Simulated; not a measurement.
**ScF3 under changes of volume**

One of the cells (16.150 Å³/atom); the others are scaled copies at fixed shape and fractional positions:

```
CELL_PARAMETERS angstrom
4.01245 0.00000 0.00000
0.00000 4.01245 0.00000
0.00000 0.00000 4.01245
ATOMIC_POSITIONS crystal
Sc 0.00000 0.00000 0.00000
F 0.00000 0.00000 0.50000
F 0.00000 0.50000 0.00000
F 0.50000 0.00000 0.00000
```

```yaml
Program: an electronic-structure code
Functional: r2SCAN
Potentials_or_basis: all-electron LAPW, scalar-relativistic
Cutoff: 384 eV (chosen from the basis error)
Basis_error_allowed: 0.001 eV/atom
k_mesh: 7 × 7 × 7
Occupations: fermi-dirac, width 0.15 eV
Spin: no spin polarisation
Hubbard_terms: Sc d U = 7 eV
```

| volume (Å³/atom) | energy over the lowest point (meV/atom) | pressure (GPa) | gap on the mesh (eV) |
| --- | --- | --- | --- |
| 15.181 | ? | ? | ? |
| 15.504 | 62.10 | 12.1 | 8.47 |
| 15.827 | 40.43 | 9.4 | 8.42 |
| 16.150 | 23.85 | 7.0 | 8.36 |
| 16.473 | 11.86 | 4.9 | 8.31 |
| 16.796 | 4.05 | 2.9 | 8.25 |
| 17.119 | 0.00 | 1.1 | 8.20 |

Q: What does the run at 15.181 Å³/atom give?

A: Energy over the lowest point 89.42 meV/atom; pressure 15.0 GPa; gap on the mesh 8.52 eV.

Worked out: A Birch-Murnaghan fit of order 3 (a polynomial in V^(-2/3)) to the other rows has its minimum at 17.34 Å³/atom, just outside them, with B0 = V·E''(V) = 85 GPa and B' = 4.3. It gives 89.40 meV/atom at 15.181 Å³/atom, against the run's 89.42, and -dE/dV = 15.0 GPa, against 15.0. A straight line through the other rows of the gap, of slope -2.75 eV per unit of ln V, extrapolates to 8.53 eV, against the run's 8.52.

Energies are extrapolated to zero smearing.

Caveats: U is the effective U less J, on atomic orbitals that reach past the spheres; an odd mesh through Γ misses points on the zone boundary, where band edges often lie.

Timing: 7 timed runs behind this (r2SCAN+U single point; inputs of 4 atoms) took 12 to 13 s of wall time each (median 13 s), on 2 threads of Arm Neoverse V1. Launch command: `dft run input.yaml --threads 2 --pin off --max-ram 6144MiB --backend cpu --events-out ev --progress --plain --runs-dir out`. The hosts were shared with other jobs. The program was a development build.
